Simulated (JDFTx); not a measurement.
# CaS (Oldhamite) (Fm-3m) in JDFTx: reference runs, part 2 of 2

JDFTx 1.7.0 (patched build). Earlier steps stand in the parts before.

### 3 Single point, PBE (atoms moved at random, drawn with an rms of 0.05 Å)

The input, CaS.in:

```
lattice \
    0.0000000000     5.3724913723     5.3724913723 \
    5.3724913723     0.0000000000     5.3724913723 \
    5.3724913723     5.3724913723     0.0000000000
coords-type Lattice
ion Ca    -0.0049890000     0.0048870000    -0.0026080000 1
ion S      0.5100170000     0.5018880000     0.4988430000 1

ion-species pseudo/Ca.upf
ion-species pseudo/S.upf
elec-cutoff 34 272
elec-ex-corr gga-PBE
kpoint-folding 8 8 8
elec-smearing Fermi 0.0018374661
elec-n-bands 14
electronic-SCF nIterations 100 energyDiffThreshold 1e-09
electronic-minimize nIterations 30 energyDiffThreshold 1e-7
converge-empty-states yes
forces-output-coords Cartesian

dump-name run.$VAR
dump End Ecomponents EigStats BandEigs Kpoints Forces Stress
```

Potentials or basis: PseudoDojo-SR-PBE-0.5-standard.

On the command line:

```
jdftx -c 1 -i CaS.in -o CaS.out
```

Log:

```text
*************** JDFTx 1.7.0 (patched build) ***************

Input parsed successfully to the following command list (including defaults):
[... the input with its defaults ...]

---------- Setting up symmetries ----------

Found 48 point-group symmetries of the bravais lattice
Found 1 space-group symmetries with basis
Applied RMS atom displacement 0 bohrs to make symmetries exact.

---------- Initializing the Grid ----------
R =
[            0      5.37249      5.37249  ]
[      5.37249            0      5.37249  ]
[      5.37249      5.37249            0  ]
unit cell volume = 310.14
G =
[  -0.584755   0.584755   0.584755  ]
[   0.584755  -0.584755   0.584755  ]
[   0.584755   0.584755  -0.584755  ]
Minimum fftbox size, Smin = [  60  60  60  ]
Chosen fftbox size, S = [  60  60  60  ]

---------- Initializing tighter grid for wavefunction operations ----------
R =
[            0      5.37249      5.37249  ]
[      5.37249            0      5.37249  ]
[      5.37249      5.37249            0  ]
unit cell volume = 310.14
G =
[  -0.584755   0.584755   0.584755  ]
[   0.584755  -0.584755   0.584755  ]
[   0.584755   0.584755  -0.584755  ]
Minimum fftbox size, Smin = [  40  40  40  ]
Chosen fftbox size, S = [  40  40  40  ]

---------- Exchange Correlation functional ----------
Initalized PBE GGA exchange.
Initalized PBE GGA correlation.

---------- Setting up pseudopotentials ----------
Width of ionic core gaussian charges (only for fluid interactions / plotting) set to 0

Reading pseudopotential file 'pseudo/Ca.upf':
  'Ca' pseudopotential, 'PBE' functional
  Generated using ONCVPSP code by D. R. Hamann
  10 valence electrons, 3 orbitals, 6 projectors, 1001 radial grid points, with lMax = 2
    3S    l: 0   occupation:  2.0   eigenvalue: -1.730591
    3P    l: 1   occupation:  6.0   eigenvalue: -1.029278
    4S    l: 0   occupation:  2.0   eigenvalue: -0.138412
  Core radius for overlap checks: 1.78 bohrs.
[... 49 lines left out ...]
	FillingsUpdate:  mu: +0.301555574  nElectrons: 16.000000
SCF: Cycle:  0   F: -47.267400455941697   dF: -5.382e-02   |Residual|: 1.225e-01   |deigs|: 1.800e-01
	FillingsUpdate:  mu: +0.276650672  nElectrons: 16.000000
SCF: Cycle:  1   F: -47.304832471985861   dF: -3.743e-02   |Residual|: 4.173e-02   |deigs|: 4.056e-02
	FillingsUpdate:  mu: +0.266951656  nElectrons: 16.000000
SCF: Cycle:  2   F: -47.311929073956527   dF: -7.097e-03   |Residual|: 1.515e-02   |deigs|: 1.624e-02
	FillingsUpdate:  mu: +0.267201771  nElectrons: 16.000000
SCF: Cycle:  3   F: -47.312565283671212   dF: -6.362e-04   |Residual|: 5.585e-03   |deigs|: 5.595e-03
	FillingsUpdate:  mu: +0.266892681  nElectrons: 16.000000
SCF: Cycle:  4   F: -47.312711543364877   dF: -1.463e-04   |Residual|: 3.020e-03   |deigs|: 4.074e-03
	FillingsUpdate:  mu: +0.267052298  nElectrons: 16.000000
SCF: Cycle:  5   F: -47.312754159822120   dF: -4.262e-05   |Residual|: 5.297e-04   |deigs|: 2.601e-03
	FillingsUpdate:  mu: +0.267102683  nElectrons: 16.000000
SCF: Cycle:  6   F: -47.312759906991076   dF: -5.747e-06   |Residual|: 8.300e-04   |deigs|: 1.658e-03
	FillingsUpdate:  mu: +0.267155852  nElectrons: 16.000000
SCF: Cycle:  7   F: -47.312762787142532   dF: -2.880e-06   |Residual|: 3.119e-04   |deigs|: 1.151e-03
	FillingsUpdate:  mu: +0.267150158  nElectrons: 16.000000
SCF: Cycle:  8   F: -47.312763507606363   dF: -7.205e-07   |Residual|: 1.697e-04   |deigs|: 1.037e-03
	FillingsUpdate:  mu: +0.267133548  nElectrons: 16.000000
SCF: Cycle:  9   F: -47.312763849600621   dF: -3.420e-07   |Residual|: 1.146e-04   |deigs|: 1.891e-03
	FillingsUpdate:  mu: +0.267136619  nElectrons: 16.000000
SCF: Cycle: 10   F: -47.312763962930163   dF: -1.133e-07   |Residual|: 5.806e-05   |deigs|: 1.198e-03
	FillingsUpdate:  mu: +0.267134551  nElectrons: 16.000000
SCF: Cycle: 11   F: -47.312764005553831   dF: -4.262e-08   |Residual|: 2.672e-05   |deigs|: 9.839e-04
	FillingsUpdate:  mu: +0.267135016  nElectrons: 16.000000
SCF: Cycle: 12   F: -47.312764020496985   dF: -1.494e-08   |Residual|: 1.189e-05   |deigs|: 9.907e-04
	FillingsUpdate:  mu: +0.267134741  nElectrons: 16.000000
SCF: Cycle: 13   F: -47.312764026421021   dF: -5.924e-09   |Residual|: 4.713e-06   |deigs|: 9.454e-04
	FillingsUpdate:  mu: +0.267134975  nElectrons: 16.000000
SCF: Cycle: 14   F: -47.312764028466503   dF: -2.045e-09   |Residual|: 5.166e-06   |deigs|: 6.659e-04
	FillingsUpdate:  mu: +0.267134908  nElectrons: 16.000000
SCF: Cycle: 15   F: -47.312764029233335   dF: -7.668e-10   |Residual|: 4.668e-06   |deigs|: 4.765e-04
	FillingsUpdate:  mu: +0.267134394  nElectrons: 16.000000
SCF: Cycle: 16   F: -47.312764029515350   dF: -2.820e-10   |Residual|: 1.014e-06   |deigs|: 9.633e-04
SCF: Converged (|Delta E|<1.000000e-09 for 2 iters).

Setting wave functions to eigenvectors of Hamiltonian
Converging empty states (this may take a while): |deigs|: 2.099e-03

# Stress tensor in Cartesian coordinates [Eh/a0^3]:
[ -2.41068e-05 -1.14444e-07 -8.39902e-08  ]
[ -1.14444e-07 -2.99587e-05  9.00649e-07  ]
[ -8.39902e-08  9.00649e-07 -2.71966e-05  ]

# Ionic positions in lattice coordinates:
ion Ca  -0.004989000000000   0.004887000000000  -0.002608000000000 1
ion S   0.510017000000000   0.501888000000000   0.498843000000000 1

# Forces in Cartesian coordinates:
force Ca  -0.000272270463550   0.002932189019713   0.002128763787988 1
force S   0.000272876692633  -0.002934759925842  -0.002128665420757 1

# Energy components:
   Eewald =      -35.0956499276312925
       EH =        9.4244135660367760
     Eloc =      -35.6505126575026168
      Enl =        4.7946649025581900
      Exc =      -10.5534540750994665
 Exc_core =        2.5623203428072823
       KE =       17.2054538193158386
-------------------------------------
     Etot =      -47.3127640295152929
       TS =        0.0000000000000593
-------------------------------------
        F =      -47.3127640295153498

IonicMinimize: Iter:   0  F: -47.312764029515350  |grad|_K:  2.098e-03
IonicMinimize: None of the convergence criteria satisfied after 0 iterations.

#--- Lowdin population analysis ---
# oxidation-state Ca +1.557
# oxidation-state S -1.287

Dumping 'run.eigStats' ...
	eMin: -1.217268 at state 0 ( [ +0.000000 +0.000000 +0.000000 ] spin 0 )
	HOMO: +0.223517 at state 0 ( [ +0.000000 +0.000000 +0.000000 ] spin 0 )
	mu  : +0.267134
	LUMO: +0.310464 at state 230 ( [ +0.500000 +0.000000 +0.500000 ] spin 0 )
	eMax: +0.567037 at state 245 ( [ +0.500000 +0.250000 -0.250000 ] spin 0 )
	HOMO-LUMO gap: +0.086947
	Optical gap  : +0.116469 at state 230 ( [ +0.500000 +0.000000 +0.500000 ] spin 0 )
Done!
[note: the Lowdin charges miss the electrons that lie outside the files' atomic orbitals]
[note: mu as printed may lie anywhere between the filled and the empty levels]
```

What came out:

| Property | Result |
| --- | --- |
| Free energy | -1287.4459 eV |
| Pressure | 0.8 GPa |
| Largest force | 0.187 eV/Å |
| Band gap on the k mesh | 2.37 eV, indirect (least direct gap 3.17 eV) |

Forces on the atoms (eV/Å):
```
Ca  -0.014  0.151  0.109
S    0.014 -0.151 -0.109
```

Levels at points of the mesh, in eV from the valence-band top:
| k point | band 5 | band 6 | band 7 | band 8 | band 9 | band 10 | band 11 | band 12 |
| --- | --- | --- | --- | --- | --- | --- | --- | --- |
| (0.00, 0.00, 0.00) | -11.33 | 0.00 | 0.00 | 0.00 | 4.17 | 4.18 | 4.18 | 4.19 |
| (0.00, 0.00, 0.50) | -10.51 | -3.09 | -1.15 | -1.15 | 5.22 | 6.07 | 6.21 | 6.21 |
| (0.00, 0.50, 0.00) | -10.51 | -3.09 | -1.15 | -1.15 | 5.22 | 6.07 | 6.21 | 6.21 |
| (0.00, 0.50, 0.50) | -10.70 | -2.28 | -0.81 | -0.81 | 2.37 | 5.61 | 6.05 | 6.80 |
| (0.50, 0.00, 0.00) | -10.52 | -3.09 | -1.16 | -1.15 | 5.23 | 6.08 | 6.21 | 6.21 |
| (0.50, 0.00, 0.50) | -10.70 | -2.28 | -0.81 | -0.80 | 2.37 | 5.61 | 6.05 | 6.78 |
| (0.50, 0.50, 0.00) | -10.70 | -2.28 | -0.81 | -0.80 | 2.37 | 5.61 | 6.05 | 6.79 |
| (0.50, 0.50, 0.50) | -10.52 | -3.09 | -1.16 | -1.15 | 5.23 | 6.08 | 6.21 | 6.21 |

A k mesh can miss the band edges.

### 4 Equation of state, PBE, 21.60 Å³/atom (volume scaled by 0.94)

The input, CaS.in:

```
lattice \
    0.0000000000     5.2628179176     5.2628179176 \
    5.2628179176     0.0000000000     5.2628179176 \
    5.2628179176     5.2628179176     0.0000000000
coords-type Lattice
ion Ca     0.0000000000     0.0000000000     0.0000000000 1
ion S      0.5000000000     0.5000000000     0.5000000000 1

ion-species pseudo/Ca.upf
ion-species pseudo/S.upf
elec-cutoff 34 272
elec-ex-corr gga-PBE
kpoint-folding 8 8 8
elec-smearing Fermi 0.0018374661
elec-n-bands 14
electronic-SCF nIterations 100 energyDiffThreshold 1e-09
electronic-minimize nIterations 30 energyDiffThreshold 1e-7
forces-output-coords Cartesian

dump-name run.$VAR
dump End Ecomponents EigStats BandEigs Kpoints Forces Stress
```

On the command line:

```
jdftx -c 1 -i CaS.in -o CaS.out
```

It converged, with:

```yaml
Free_energy: -1287.4042 eV
Pressure: 4.9 GPa
Band_gap_on_the_k_mesh: 2.20 eV, indirect (least direct gap 3.05 eV)
```

### 5 Equation of state, PBE, 22.06 Å³/atom (volume scaled by 0.96)

CaS.in: that of step 4 with these lines changed.

```diff
@@ -1,5 +1,5 @@
 lattice \
-    0.0000000000     5.2628179176     5.2628179176 \
-    5.2628179176     0.0000000000     5.2628179176 \
-    5.2628179176     5.2628179176     0.0000000000
+    0.0000000000     5.2998812366     5.2998812366 \
+    5.2998812366     0.0000000000     5.2998812366 \
+    5.2998812366     5.2998812366     0.0000000000
 coords-type Lattice
```

On the command line:

```
jdftx -c 1 -i CaS.in -o CaS.out
```

Results (log left out):

| Property | Result |
| --- | --- |
| Free energy | -1287.4281 eV |
| Pressure | 3.4 GPa |
| Band gap on the k mesh | 2.26 eV, indirect (least direct gap 3.09 eV) |

### 6 Equation of state, PBE, 22.52 Å³/atom (volume scaled by 0.98)

CaS.in: that of step 5 with these lines changed.

```diff
@@ -1,5 +1,5 @@
 lattice \
-    0.0000000000     5.2998812366     5.2998812366 \
-    5.2998812366     0.0000000000     5.2998812366 \
-    5.2998812366     5.2998812366     0.0000000000
+    0.0000000000     5.3364332969     5.3364332969 \
+    5.3364332969     0.0000000000     5.3364332969 \
+    5.3364332969     5.3364332969     0.0000000000
 coords-type Lattice
```

Potentials or basis: PseudoDojo-SR-PBE-0.5-standard.

On the command line:

```
jdftx -c 1 -i CaS.in -o CaS.out
```

It converged, with:

| Item | Value |
| --- | --- |
| Free energy | -1287.4435 eV |
| Pressure | 2.0 GPa |
| Band gap on the k mesh | 2.31 eV, indirect (least direct gap 3.13 eV) |

### 7 Equation of state, PBE, 22.98 Å³/atom

CaS.in: that of step 6 with these lines changed.

```diff
@@ -1,5 +1,5 @@
 lattice \
-    0.0000000000     5.3364332969     5.3364332969 \
-    5.3364332969     0.0000000000     5.3364332969 \
-    5.3364332969     5.3364332969     0.0000000000
+    0.0000000000     5.3724913723     5.3724913723 \
+    5.3724913723     0.0000000000     5.3724913723 \
+    5.3724913723     5.3724913723     0.0000000000
 coords-type Lattice
```

On the command line:

```
jdftx -c 1 -i CaS.in -o CaS.out
```

Results (log left out):

```
Free energy            : -1287.4513 eV
Pressure               : 0.7 GPa
Band gap on the k mesh : 2.35 eV, indirect (least direct gap 3.16 eV)
```

### 8 Equation of state, PBE, 23.44 Å³/atom (volume scaled by 1.02)

CaS.in: that of step 7 with these lines changed.

```diff
@@ -1,5 +1,5 @@
 lattice \
-    0.0000000000     5.3724913723     5.3724913723 \
-    5.3724913723     0.0000000000     5.3724913723 \
-    5.3724913723     5.3724913723     0.0000000000
+    0.0000000000     5.4080718223     5.4080718223 \
+    5.4080718223     0.0000000000     5.4080718223 \
+    5.4080718223     5.4080718223     0.0000000000
 coords-type Lattice
```

On the command line:

```
jdftx -c 1 -i CaS.in -o CaS.out
```

The run converged. Its results:

```yaml
Free_energy: -1287.4522 eV
Pressure: -0.4 GPa
Band_gap_on_the_k_mesh: 2.40 eV, indirect (least direct gap 3.19 eV)
```

### 9 Equation of state, PBE, 23.90 Å³/atom (volume scaled by 1.04)

CaS.in: that of step 8 with these lines changed.

```diff
@@ -1,5 +1,5 @@
 lattice \
-    0.0000000000     5.4080718223     5.4080718223 \
-    5.4080718223     0.0000000000     5.4080718223 \
-    5.4080718223     5.4080718223     0.0000000000
+    0.0000000000     5.4431901559     5.4431901559 \
+    5.4431901559     0.0000000000     5.4431901559 \
+    5.4431901559     5.4431901559     0.0000000000
 coords-type Lattice
```

Potentials or basis: PseudoDojo-SR-PBE-0.5-standard.

On the command line:

```
jdftx -c 1 -i CaS.in -o CaS.out
```

It converged, with:

* Free energy: -1287.4469 eV
* Pressure: -1.5 GPa
* Band gap on the k mesh: 2.44 eV, indirect (least direct gap 3.22 eV)

### 10 Equation of state, PBE, 24.36 Å³/atom (volume scaled by 1.06)

CaS.in: that of step 9 with these lines changed.

```diff
@@ -1,5 +1,5 @@
 lattice \
-    0.0000000000     5.4431901559     5.4431901559 \
-    5.4431901559     0.0000000000     5.4431901559 \
-    5.4431901559     5.4431901559     0.0000000000
+    0.0000000000     5.4778610915     5.4778610915 \
+    5.4778610915     0.0000000000     5.4778610915 \
+    5.4778610915     5.4778610915     0.0000000000
 coords-type Lattice
```

On the command line:

```
jdftx -c 1 -i CaS.in -o CaS.out
```

The run converged. Its results:

- Free energy: -1287.4360 eV
- Pressure: -2.4 GPa
- Band gap on the k mesh: 2.47 eV, indirect (least direct gap 3.24 eV)

### 11 Equation of state, PBE

No new run: the results of the series are fitted here.

What came out:

```yaml
Equilibrium_volume: 23.27 Å³/atom
Bulk_modulus: 57 GPa
Pressure_derivative_of_the_bulk_modulus: 4.1
```

Energy against volume, from the lowest point:
```tsv
volume (Å³/atom)	energy (meV/atom)
21.600	24.02
22.060	12.08
22.519	4.36
22.979	0.46
23.439	0.00
23.898	2.66
24.358	8.13
```

### 12 Summary

| task | cell | further solve for the empty bands | gap on the mesh (eV) | pressure (GPa) |
| --- | --- | --- | --- | --- |
| single point | as given | yes | 2.35 | 0.7 |
| single point | atoms moved at random, drawn with an rms of 0.05 Å | yes | 2.37 | 0.8 |
| equation of state | as given | - | - | - |

Alike in all rows: level PBE; potentials or basis PseudoDojo-SR-PBE-0.5-standard; no spin polarisation; k mesh 8 × 8 × 8; cutoff (eV) 925; smearing fermi-dirac 0.05 eV.

Caveats: the empty levels aren't tightly converged (some runs).

Absolute energies hang on the potentials; compare differences alone.
